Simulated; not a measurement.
What does this script print? It uses the Python package of the program (0.2.0).

Script `ybag.py`:
```python
'''Editing single keys of the input for YbAg.'''

import dft
import numpy as np


def main() -> None:
    vectors = np.array([
        [3.6787, 0.0, 0.0],
        [0.0, 3.6787, 0.0],
        [0.0, 0.0, 3.6787],
    ])
    xtal = (
        dft.Lattice.of(vectors)
        .atom('Yb', [0.5, 0.5, 0.5])
        .atom('Ag', [0.0, 0.0, 0.0])
    )

    calculation = (
        xtal.calculation()
        .functional('PBE')
        .basis(470)
        .kpoints(7)
        .occupations('fermi_dirac')
        .band_table()
    )
    typed = calculation.input()
    rows = []
    for value in [4, 6, 9]:
        edited = typed.set(dft.key.basis.ecutrho_ratio, value)
        summary = dft.Session.from_dict(edited).plan().execute().report
        rows.append((value, summary['free_energy_ev'], summary['n_iterations'], len(summary['eigenvalues_ev'][0]) if 'eigenvalues_ev' in summary else 0))
    print(' density ratio            F eV      iterations    bands listed')
    for row in rows:
        print(f'{str(row[0]):>14s}  {row[1]:14.5f}  {row[2]:14d}  {row[3]:14d}')


if __name__ == '__main__':
    main()
```

```console
$ python ybag.py
 density ratio            F eV      iterations    bands listed
             4    -21386.29759               8              26
             6    -21386.29758               8              26
             9    -21386.29758               8              26
```

Notes:
- Absolute energies stand on the zero of these potentials, so only differences at equal settings mean something. A total without «per atom» is that of the cell as typed.
- Semilocal functionals put the nearly full 4f shell of Yb too close to the Fermi level.
- The mesh is modest for a metal, so energies can be off by several to tens of meV an atom and pressures by half a GPa or more; differences at equal mesh fare better.
- The starting cell is as deposited in a crystallographic database; the results hold for this polymorph, which needn't be the stable one.
- It ran for 6.4 s on 1 thread of Arm Neoverse V2 (shared host), peak memory 0.43 GiB.

(Lines on the test bed's own set-up are left out of the output.)
